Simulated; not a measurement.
# CaF2 (P4/mmm) in the unnamed code: settings compared

Aim: see how the results for CaF2 move with the level of theory and the settings. Levels: HSE06, PBE0. Tasks: band structure.

All numbers are computed with the unnamed code; they aren't measurements. Logs are shortened: lines on timing, memory, paths and dates and some standing lists are left out, and cuts for length are marked.

### Step 1. Starting point

Symmetry: P4/mmm, No. 123, tetragonal system. The conventional cell has a = 3.750 Å, b = 3.750 Å, c = 3.023 Å, α = 90.00°, β = 90.00°, γ = 90.00°. Ca (site symmetry 4/mmm) has 8 F at 2.41 Å as nearest neighbours. Around F (site symmetry mmm) lie 4 Ca at 2.41 Å and 4 F at 2.65 Å.

The cell comes from a database or a generator and needn't be the stable form of this composition.

### Step 2. Band structure, HSE06

input

```
crystal:
  lattice:
    - [3.749573, 0.0, 0.0]
    - [0.0, 3.749573, 0.0]
    - [0.0, 0.0, 3.022894]
  atoms:
    - { symbol: Ca, position: [0.0, 0.0, 0.5] }
    - { symbol: F, position: [0.5, 0.0, 0.0] }
    - { symbol: F, position: [0.0, 0.5, 0.0] }
hamiltonian:
  xc: hse06
  pseudopotentials: { kind: paw }
kpoints:
  mp_grid: { grid: [6, 6, 6] }
  band_path:
    path:
      - [[0.0, 0.0, 0.0], [0.0, 0.5, 0.0], [0.5, 0.5, 0.0], [0.0, 0.0, 0.0], [0.0, 0.0, 0.5], [0.0, 0.5, 0.5], [0.5, 0.5, 0.5], [0.0, 0.0, 0.5]]
      - [[0.0, 0.5, 0.0], [0.0, 0.5, 0.5]]
      - [[0.5, 0.5, 0.0], [0.5, 0.5, 0.5]]
    npoints: 4
scf:
  occupations: { method: fermi_dirac, width: 0.05 }
  n_extra_bands: 7
output:
  forces: true
  stress: true
  eigenvalues: true
  fatbands: false
  write_density: true
  write_potential: true
  elf: true
  volumetric_format: npy
```

Potentials or basis: unnamed-code PAW.

Output:

```text
Warning: output.stress: scf.convergence.dr2_threshold = 1e-7 eV (the SCF's general default) is looser than the 3e-10 eV advised for a printed stress (1e-10 eV for each atom of the cell: 3). What an SCF threshold leaves in a stress goes as its square root, and in the free energy as the threshold itself, and one threshold admits the most on a small cell: of the crystals measured, under no hybrid functional and no lock of the moments, on runs that ended without the residual-converged pass, on stresses that held no estimate of that error, the worst erred by over 100 MPa in a component at 1e-7 eV an atom and by under 5 at 1e-10. Set scf.convergence.dr2_threshold to 3e-10 eV or tighter. The threshold is an SCF's pass mark: one that does not reach it within its budget of iterations ends unconverged, or closes short of it on a stop that the run arms, and scf.convergence.dr2_threshold's page says what that costs each kind of run
Warning: output.stress: scf.exx.energy_threshold = 1e-6 eV is looser than the 3e-8 eV advised for a stress under a hybrid functional (1e-8 eV for each atom of the cell: 3). Every SCF of the exchange loop can meet its threshold on dr2 while the loop round them stops early: no threshold on dr2 bounds what that leaves in the stress. Set scf.exx.energy_threshold to 3e-8 eV or tighter. The threshold is the loop's pass mark: a loop that does not reach it within its budget of cycles ends unconverged, and scf.exx.energy_threshold's page has the law
scf.n_extra_bands = 7 over 12 filled bands (N_el = 24.0): the run solves 19 bands
GPUs: using 1 of 1 available (devices: 1).
Engine: dft, x86_64-unknown-linux-gnu
Pseudopotentials: kind: paw
Pseudopotential: Ca, paw, valence charge 10, recommended cutoff 420 eV (normal), Ca.paw
Pseudopotential: F, paw, valence charge 7, recommended cutoff 420 eV (normal), F.paw
Functional definition: HSE06
  parameter a = 0.25
  parameter omega = 0.11/bohr
  exchange = pbe_x - a*pbe_x_sr(omega) + a*exact_x_sr(omega)
  correlation = pbe_c
device memory: the entry about to start is reckoned to put 0.9 GiB on a device that reports 73.2 GiB free (of which the cap on the GPU budget leaves the run 18.0 GiB)
GPU FFT provider: cuFFT
GPU libraries: cuBLAS 13.8.2, cuFFT 12.4.0, cuSOLVER 12.3.4
Crystal: 3 atoms, lattice volume = 42.500 Å³
Basis set: ecut = 420 eV, 819 PW (Γ), exchange–correlation on 54×54×48 points (8 copies of the dense FFT grid, shifted against one another)
Bands: 19, of which v1, the nominal top of the filled ones, is band 12 counted from 1 (11 counted from 0)
Symmetry: 16 space group operations
Space group: P4/mmm (ITA 123), of the structure as read, at distance tolerance 3.5e-5 Å
k-points: 40 of 216
Non-local potential: Ca, projectors of the file, l = 0: 3, l = 1: 2, l = 2: 2
Non-local potential: F, projectors of the file, l = 0: 2, l = 1: 2, l = 2: 1
PAW form: soft (Blöchl's): semilocal exchange-correlation on the pseudo side does not see the compensation charge
PAW frozen core: Ca, regenerated for the run's functional, and the local potential with it (the file was generated under x = pbe(κ = 0.804, μ = 0.2195149727645171), c = pbe(β = 0.06672455060314922))
PAW frozen core: F, regenerated for the run's functional, and the local potential with it (the file was generated under x = pbe(κ = 0.804, μ = 0.2195149727645171), c = pbe(β = 0.06672455060314922))
PAW one-centre angular grid: Ca, 110 points (default); XC on 64 Gauss nodes
PAW one-centre angular grid: F, 110 points (default); XC on 64 Gauss nodes
Initial density: superposition of atomic densities (neutral atoms: chi_scale 0, normalization atom), corrected by the library's trained network
Initial wavefunctions: pseudopotential atomic-orbital guess
GPU buffer pool allocated for 17496 grid points (all kernels)
GPU transforms: local potential and band sums: pruned to the plane-wave sphere, on 25×25×24
Functional: x = pbe(κ = 0.804, μ = 0.2195149727645171), c = pbe(β = 0.06672455060314922), warm-up for x = pbe(κ = 0.804, μ = 0.2195149727645171) + 0.25 (exact − pbe) at short range (hse, ω = 0.20786987370883472 Å⁻¹), c = pbe(β = 0.06672455060314922); HSE06 as pw.x's `hse` composes it (authors' and Libxc's form: `xc: wpbeh`)
SCF iter   1: F=—  HF=-3439.088464 eV  |F-HF|=—  |Δ(HF+E_count)|=         —  Δρ=1.08e-3  dr2=2.64e-4  ethr=1.77e-3  ⟨swp⟩=2.2  Hψ=5407  notcnv=0
[... 36 lines left out ...]
SCF iter   3: F=-3439.607864 eV  HF=-3439.607864 eV  |F-HF|=7.79e-9  |Δ(HF+E_count)|=   1.07e-7  Δρ=7.59e-6  dr2=8.38e-9  ethr=2.87e-11  ⟨swp⟩=4.5  Hψ=2594  notcnv=0  defer=1
SCF 3 converged in 3 iterations: F = -3439.607864 eV  dr2 = 8.38e-9
  Residual-converged pass: ⟨swp⟩=2.1  Hψ=1147  notcnv=0  max |occ|·‖R‖ = 2.3e-6 eV (tolerance 2.4e-6 eV)  dr2=8.37e-9  dr2_onsite=1.72e-9  max |Δocc| = 0.0e0
hybrid outer 2: dexx = +1.628e-7 eV, tail = 2.48e-8 eV, Δε = 2.28e-3 eV (about 1.19e-4 eV left of the loop's levels)
device memory: the entry about to start is reckoned to put 0.4 GiB on a device that reports 72.9 GiB free (of which the cap on the GPU budget leaves the run 18.0 GiB)
NSCF: frozen V_eff on 39 k-points, pencils in batches of 32, up to order 84
hybrid SCF converged: 2 outer / 10 inner (+2 warm-up), last move |dexx| = 1.63e-7 eV, tail = 2.48e-8 eV
Stability not checked: this state was not tested for a lower state beside it, because the functional holds exact exchange (a hybrid, or Hartree-Fock), whose exchange loop this test does not read (fock_operator; see scf.lower_state_search)
Free energy (F): -3439.607864 eV
Frozen-core exchange: fock
Harris-Foulkes:  -3439.607864 eV  (|F-HF|=7.79e-9)
Internal energy: -3439.607864 eV  (E = F + TS)
E sigma→0 (E₀):  -3439.607864 eV
Fermi energy:    5.812193 eV
--- Per-component energies (eV) ---
  E_band       = -252.703869
  E_kinetic    = 696.368287
  E_local      = -1856.871095  (includes V_loc(G=0)·N_el)
  E_nonlocal   = 206.877969
  E_hartree    = 666.058064
  E_xc         = -238.767684
  E_vxc        = -299.841591  (∫ρ·V_xc dr)
  E_exx        = -82.264507  (= α·E_x^exact, valence–valence)
  E_paw        = -1238.377890  (= ΣΔE_a)
  E_vpaw       = -166.832426  (= ΣTr[D̂ρ^β])
  E_aug_tail   = 0.004123  (compensation charges beyond the density's cutoff)
  E_ewald      = -1592.422510
  E_core_change = -0.212621  (= ΣΔE_core)
  E_smearing   = -0.000000  (= −TS)
  E_closure    = -0.000000  (closes the sum)
  Σ components = -3439.607864   (vs F -3439.607864, Δ=0.00e0)
--- Forces (eV/Å), atoms counted from 1 ---
  atom   1  Ca     0.00000000     0.00000000     0.00000000
  atom   2  F      0.00000000    -0.00000000     0.00000000
  atom   3  F     -0.00000000    -0.00000000     0.00000000
  max |Σ_I F_I| component: 2.27e-28 eV/Å
--- Stress (GPa, compression-positive) ---
       -1.968010       0.000000       0.000000
        0.000000      -1.968010       0.000000
        0.000000       0.000000      -2.263476
  P = ⅓ Tr σ = -2.0665 GPa (-20.665 kbar)
--- Band table (eV; the first three rows and the last of 40) ---
  k-point 0: bands = ["-37.5392", "-20.0666", "-19.4076", "-17.0164", "-17.0164", "-16.7500", "-0.3409", "-0.3409", "0.6296", "1.0281", "1.4651", "1.4651", "9.5180", "10.7080", "12.2401", "13.0166", "13.8631", "13.8631", "19.7740"]
  k-point 1: bands = ["-37.5101", "-20.1964", "-19.3711", "-16.9781", "-16.9781", "-16.7301", "-0.4898", "-0.4898", "0.1110", "0.6192", "1.4624", "1.4624", "10.3253", "11.6102", "12.7828", "13.1584", "14.0362", "14.0362", "19.9754"]
  k-point 2: bands = ["-37.4511", "-20.4594", "-19.2971", "-16.9000", "-16.9000", "-16.6760", "-0.8009", "-0.8009", "-0.7833", "-0.1118", "1.4829", "1.4829", "12.0682", "13.4642", "13.7739", "13.9536", "14.4003", "14.4003", "19.8292"]
  k-point 39: bands = ["-37.4021", "-19.6423", "-19.6423", "-17.5868", "-17.0163", "-17.0163", "-0.6184", "-0.4681", "-0.0790", "-0.0790", "1.3073", "2.0436", "10.8184", "12.4765", "12.4765", "13.8940", "14.8610", "19.5884", "20.0571"]
```

Wall time 27 s (1 × NVIDIA H100 80GB HBM3 with 2 threads of AMD EPYC 7R13 (Zen 3), shared host); peak memory 2.2 GiB.

What came out:

```yaml
Free_energy: -3439.6079 eV
Pressure: -2.1 GPa
Band_gap_on_the_k_mesh: 7.47 eV, indirect (least direct gap 8.05 eV)
Band_gap_along_the_path: 7.47 eV, indirect (least direct gap 8.05 eV)
```

Stress tensor (GPa, compression positive):
```
-1.97  0.00  0.00
 0.00 -1.97  0.00
 0.00  0.00 -2.26
```

Levels at the corners of the path, in eV from the valence-band top:
| point | band 10 | band 11 | band 12 | band 13 | band 14 | band 15 |
| --- | --- | --- | --- | --- | --- | --- |
| Γ | -1.02 | -0.58 | -0.58 | 7.47 | 8.66 | 10.20 |
| X | -1.56 | -1.44 | -1.20 | 8.79 | 10.35 | 10.94 |
| M | -1.54 | -1.02 | -0.09 | 9.74 | 10.17 | 12.76 |
| Γ | -1.02 | -0.58 | -0.58 | 7.47 | 8.66 | 10.20 |
| Z | -2.49 | -0.54 | -0.54 | 11.04 | 11.59 | 12.19 |
| R | -1.77 | -1.39 | -1.15 | 10.68 | 10.77 | 11.94 |
| A | -2.12 | -0.74 | 0.00 | 8.77 | 10.43 | 10.43 |
| Z | -2.49 | -0.54 | -0.54 | 11.04 | 11.59 | 12.19 |
| X | -1.56 | -1.44 | -1.20 | 8.79 | 10.35 | 10.94 |
| R | -1.77 | -1.39 | -1.15 | 10.68 | 10.77 | 11.94 |
| M | -1.54 | -1.02 | -0.09 | 9.74 | 10.17 | 12.76 |
| A | -2.12 | -0.74 | 0.00 | 8.77 | 10.43 | 10.43 |

Caveat: the PAW data sets come from PBE, with cores solved anew for the run's functional, which leaves a small shift of forces and pressure; the thresholds are loose for stress.

### Step 3. Band structure, PBE0

input: that of step 2 with these lines changed.

```diff
@@ -10,3 +10,3 @@
 hamiltonian:
-  xc: hse06
+  xc: pbe0
   pseudopotentials: { kind: paw }
@@ -28,5 +28 @@
   fatbands: false
-  write_density: true
-  write_potential: true
-  elf: true
-  volumetric_format: npy
```

Potentials or basis: unnamed-code PAW.

Wall time 60 s (1 × NVIDIA H100 80GB HBM3 with 2 threads of AMD EPYC 7R13 (Zen 3), shared host); peak memory 2.2 GiB.

The run converged. Its results:

* Free energy: -3440.0763 eV
* Pressure: -2.2 GPa
* Band gap on the k mesh: 8.26 eV, indirect (least direct gap 8.84 eV)
* Band gap along the path: 8.26 eV, indirect (least direct gap 8.84 eV)

Stress tensor (GPa, compression positive):
```
-2.11  0.00  0.00
 0.00 -2.11  0.00
 0.00  0.00 -2.41
```

Levels at the corners of the path, in eV from the valence-band top:
```
point  band 10  band 11  band 12  band 13  band 14  band 15
    Γ    -1.01    -0.58    -0.58     8.26     9.43    10.99
    X    -1.56    -1.45    -1.20     9.59    11.14    11.75
    M    -1.54    -1.02    -0.09    10.54    10.97    13.57
    Γ    -1.01    -0.58    -0.58     8.26     9.43    10.99
    Z    -2.50    -0.54    -0.54    11.85    12.40    13.00
    R    -1.77    -1.39    -1.15    11.49    11.57    12.75
    A    -2.13    -0.73     0.00     9.57    11.23    11.23
    Z    -2.50    -0.54    -0.54    11.85    12.40    13.00
    X    -1.56    -1.45    -1.20     9.59    11.14    11.75
    R    -1.77    -1.39    -1.15    11.49    11.57    12.75
    M    -1.54    -1.02    -0.09    10.54    10.97    13.57
    A    -2.13    -0.73     0.00     9.57    11.23    11.23
```

Caveat: the PAW data sets come from PBE, with cores solved anew for the run's functional, which leaves a small shift of forces and pressure; the thresholds are loose for stress.
